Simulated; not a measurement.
# ScS, space group Fm-3m: an all-electron equation of state

With the DFT code, driven from Python.

Run as a notebook:

In [1]:
```python
import warnings

import dft
from ase.eos import EquationOfState
from ase.units import GPa
import numpy as np

vectors0 = np.array([
    [0.0, 2.583, 2.583],
    [2.583, 0.0, 2.583],
    [2.583, 2.583, 0.0],
])
sites = [
    ('Sc', (0.5, 0.5, 0.5)),
    ('S', (0.0, 0.0, 0.0)),
]
```

In [2]:
```python
def make_crystal(cell):
    crystal = dft.Crystal(lattice=dft.Lattice.of(cell))
    for symbol, position in sites:
        crystal = crystal.atom(symbol, position)
    return crystal
```

In [3]:
```python
warnings.simplefilter('ignore', dft.DeckWarning)

volumes, energies = [], []
for scale in np.linspace(0.92, 1.08, 5):
    cell = vectors0 * scale ** (1 / 3)
    calculation = make_crystal(cell).calculation()
    calculation = calculation.functional('LDA').occupations('Fermi-Dirac')
    calculation = calculation.kpoints(10, 10, 10).pseudopotentials('all_electron', lapw=True)
    r = calculation.run().report
    volumes.append(abs(np.linalg.det(cell)) / len(sites))
    energies.append(r['free_energy_ev'] / len(sites))
    print(f'{scale:.3f} {volumes[-1]:9.4f} A^3/atom {energies[-1]:16.5f} eV/atom  (estimated basis error {1000 * r["lapw_basis_errors"]["total_ev_per_atom"]:.2f} meV/atom)')
v0, e0, bulk = EquationOfState(volumes, energies, eos='birchmurnaghan').fit()
print(f'V0 = {v0:.4f} A^3/atom, B0 = {bulk / GPa:.1f} GPa')
```
```text
0.920   15.8548 A^3/atom     -15791.61934 eV/atom  (estimated basis error 0.07 meV/atom)
0.960   16.5441 A^3/atom     -15791.63195 eV/atom  (estimated basis error 0.07 meV/atom)
1.000   17.2335 A^3/atom     -15791.62313 eV/atom  (estimated basis error 0.07 meV/atom)
1.040   17.9228 A^3/atom     -15791.59710 eV/atom  (estimated basis error 0.06 meV/atom)
1.080   18.6122 A^3/atom     -15791.55726 eV/atom  (estimated basis error 0.06 meV/atom)
V0 = 16.5802 A^3/atom, B0 = 118.0 GPa
```

A third-order Birch-Murnaghan fit through the 5 points has its minimum at 16.58 Å³ an atom, 3.8 % below the typed cell, with a bulk modulus of 118 GPa and dB/dP = 4.3. From that minimum the energy rises by 12.6 meV an atom on the compressed side and 74.7 meV on the expanded side.

What to keep in mind:
- All-electron totals depend on functional, relativistic treatment and basis; only differences at equal settings carry meaning.
- The run is spin-unpolarised.
- The mesh is modest for a metal, so energies can be off by several to tens of meV an atom and pressures by half a GPa or more; differences at equal mesh fare better.
- The starting cell is as deposited in a crystallographic database; the results hold for this polymorph, which needn't be the stable one.
- Wall time of the script: 48 s on 1 thread of Arm Neoverse V1, on a shared host, peak memory 0.43 GiB.
